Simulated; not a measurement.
# MnGaGe (P4/nmm): further runs, part 2 of 2

Earlier steps stand in the parts before.

## 3. Relaxation of cell and atoms, r2SCAN, collinear spin, ferromagnetic start

The input, input.yaml:

```yaml
crystal:
  lattice:
    - [3.945957, 0.0, 0.0]
    - [0.0, 3.945957, 0.0]
    - [0.0, 0.0, 5.910882]
  atoms:
    - { symbol: Ge, position: [0.5, 0.0, 0.719053] }
    - { symbol: Ge, position: [0.0, 0.5, 0.280947] }
    - { symbol: Ga, position: [0.5, 0.0, 0.296227] }
    - { symbol: Ga, position: [0.0, 0.5, 0.703773] }
    - { symbol: Mn, position: [0.5, 0.5, 0.0], spin: 4.0 }
    - { symbol: Mn, position: [0.0, 0.0, 0.0], spin: 4.0 }
hamiltonian:
  xc: r2scan
  pseudopotentials: { kind: paw }
magnetization:
  spin_polarized: true
kpoints:
  mp_grid: { grid: [7, 7, 5] }
scf:
  occupations: { method: fermi_dirac, width: 0.05 }
output:
  forces: true
  stress: true
  eigenvalues: true
  write_density: true
  write_potential: true
  elf: true
  volumetric_format: npy
relax:
  f_tol: 0.01
  max_steps: 40
  cell: { stress_tol: 0.05 }
```

Potentials or basis: built-in PAW.

Launch:

```console
$ dft run input.yaml --threads 2 --pin off --max-ram 5632MiB --backend cpu --events-out ev --progress --plain --runs-dir out
```

What it wrote:

```text
Warning: RAYON_NUM_THREADS=2 ignored (pool sized by the plan → 2); use --threads N
Engine: dft, aarch64-unknown-linux-gnu
Pseudopotentials: kind: paw
Pseudopotential: Ge, paw, valence charge 14, recommended cutoff 500 eV (meta_gga), Ge.paw
Pseudopotential: Ga, paw, valence charge 13, recommended cutoff 500 eV (meta_gga), Ga.paw
Pseudopotential: Mn, paw, valence charge 15, recommended cutoff 500 eV (meta_gga), Mn.paw
Functional definition: r2SCAN
  parameter k0 = 0.174
  parameter k1 = 0.065
[... 227 lines left out ...]
  k-point 29 ↓: bands = ["-66.9442", "-66.9432", "-34.5331", "-34.5318", "-34.4990", "-34.4937", "-34.3733", "-34.3679", "-12.3562", "-12.3561", "-12.3405", "-12.3404", "-12.3273", "-12.3270", "-12.3228", "-12.3225", "-12.3214", "-12.3213", "-2.7438", "-2.7435", "-2.6601", "-2.6599", "-2.6552", "-2.6514", "-2.6447", "-2.6426", "-2.6393", "-2.6362", "3.4385", "3.6537", "5.6999", "5.9814", "7.4963", "8.0800", "8.3373", "8.8406", "10.9535", "11.0802", "12.7830", "12.9473", "14.1993", "14.4140", "14.6902", "14.7211", "15.5663", "15.9701", "16.0385", "16.1646", "17.9379", "18.5433", "18.8336", "19.5302", "21.0764", "21.4187", "22.1589", "22.2983"]
--- Relaxed structure (6 steps of the walk, 6 accepted, 1 SCFs on fresh bases) ---
  F+E_penalty+E_count = -23995.02319047 eV   max|allowed force component| = 1.923e-3 eV/Å   (the final SCF, on the basis selected at the relaxed cell)
  cell:  # Å, volume = 96.0336 Å³
    - [4.045873324154507, 1.3255345976502165e-33, 0.0]
    - [1.3255345976502165e-33, 4.045873324154507, 0.0]
    - [0.0, 0.0, 5.8667671198234785]
  atoms:
    - { symbol: Ge, position: [0.49999999999999994, 3.813099760216679e-36, 0.7198488385338808] }
    - { symbol: Ge, position: [5.3284097170111063e-36, 0.49999999999999994, 0.2801511614661193] }
    - { symbol: Ga, position: [0.49999999999999994, -2.097204868119165e-36, 0.2969333140861138] }
    - { symbol: Ga, position: [-3.8111137707582055e-36, 0.49999999999999994, 0.703066685913886] }
    - { symbol: Mn, position: [0.49999999999999994, 0.49999999999999994, 3.668495403851757e-20] }
    - { symbol: Mn, position: [-2.142882625663429e-36, -1.9065498801083336e-36, 3.668495403851757e-20] }
```

v_z.tsv:

```text
# z_ang	v_es[eV]	v_tot_up[eV]	v_tot_dn[eV]
# format = dft-planar-average/11
# xc	r2scan
# density_cutoff_ev	2000
# datasets	Ge=:simpson_from_first_knot:soft:shift=0	Ga=:simpson_from_first_knot:soft:shift=0	Mn=:simpson_from_first_knot:soft:shift=0
# lattice	4.045873324	0.000000000	0.000000000
# lattice	0.000000000	4.045873324	0.000000000
# lattice	0.000000000	0.000000000	5.866767120
# sites	6
# site	32	2.022936662	0.000000000	4.223185497
# site	32	0.000000000	2.022936662	1.643581623
# site	31	2.022936662	0.000000000	1.742038604
# site	31	0.000000000	2.022936662	4.124728516
# site	25	2.022936662	2.022936662	0.000000000
# site	25	-0.000000000	-0.000000000	0.000000000
0.000000	8.285814e-2	-1.435684e1	-1.350994e1
0.130373	4.049418e-1	-1.388048e1	-1.307312e1
0.260745	1.366334e0	-1.251807e1	-1.176296e1
0.391118	2.914134e0	-1.041585e1	-9.751596e0
0.521490	4.846047e0	-7.883045e0	-7.307828e0
0.651863	6.733398e0	-5.461669e0	-4.985037e0
[... 37 lines left out ...]
5.606022	1.366334e0	-1.251807e1	-1.176296e1
5.736395	4.049418e-1	-1.388048e1	-1.307312e1
```

Run time: 5.4 min. Hardware: 2 threads of Arm Neoverse V1, shared host; peak memory 0.8 GiB.

Results:

* Free energy: -23995.0232 eV
* Relaxed volume: 16.01 Å³/atom
* Relaxed cell: a = 4.046 Å, b = 4.046 Å, c = 5.867 Å, α = 90.00°, β = 90.00°, γ = 90.00°
* Space group after relaxing (to 0.05 Å): P4/nmm (No. 129)
* Energy gained by relaxing: 3.9 meV/atom
* Ionic steps: 7
* Pressure after relaxing: 0.0 GPa
* Band gap on the k mesh: none (metal or under the smearing width)
* Net moment: 6.43 μB per cell
* Absolute moment: 7.45 μB per cell
* Site moments: Ge -0.08; Ga -0.04; Mn +3.33 μB

Step by step:
```
step  energy change (eV)  largest force (eV/Å)  volume (Å³)
   1              0.0000                0.1184        92.04
   2             -0.0056                0.0383        92.63
   3             -0.0204                0.0080        95.71
   4             -0.0204                0.0073        96.39
   5             -0.0209                0.0030        95.92
   6             -0.0209                0.0021        96.03
   7             -0.0232                0.0019        96.03
```

Final structure:
```yaml
crystal:
  lattice:
    - [4.04587, 0.00000, 0.00000]
    - [0.00000, 4.04587, 0.00000]
    - [0.00000, 0.00000, 5.86677]
  atoms:
    - { symbol: Ge, position: [0.50000, 0.00000, 0.71985] }
    - { symbol: Ge, position: [0.00000, 0.50000, 0.28015] }
    - { symbol: Ga, position: [0.50000, 0.00000, 0.29693] }
    - { symbol: Ga, position: [0.00000, 0.50000, 0.70307] }
    - { symbol: Mn, position: [0.50000, 0.50000, 0.00000] }
    - { symbol: Mn, position: [0.00000, 0.00000, 0.00000] }
```

Levels at points of the mesh, in eV from the Fermi level:
Spin up:
```
           k point  band 43  band 44  band 45  band 46  band 47  band 48
(0.00, 0.00, 0.00)    -2.06    -1.25    -0.78     2.26     2.26     3.07
```
Spin down:
```tsv
k point	band 35	band 36	band 37	band 38	band 39	band 40	band 41	band 42	band 43	band 44
(0.00, 0.00, 0.00)	-2.50	-2.50	-2.14	-0.93	-0.83	0.67	0.73	1.38	1.38	2.80
```

Caveat: the magnetic or orbital state may not be the lowest; the plane-wave basis is chosen anew once the cell has moved, so the energies of steps on either side of that aren't comparable; the PAW data sets come from PBE, with cores solved anew for the run's functional, which leaves a small shift of forces and pressure.
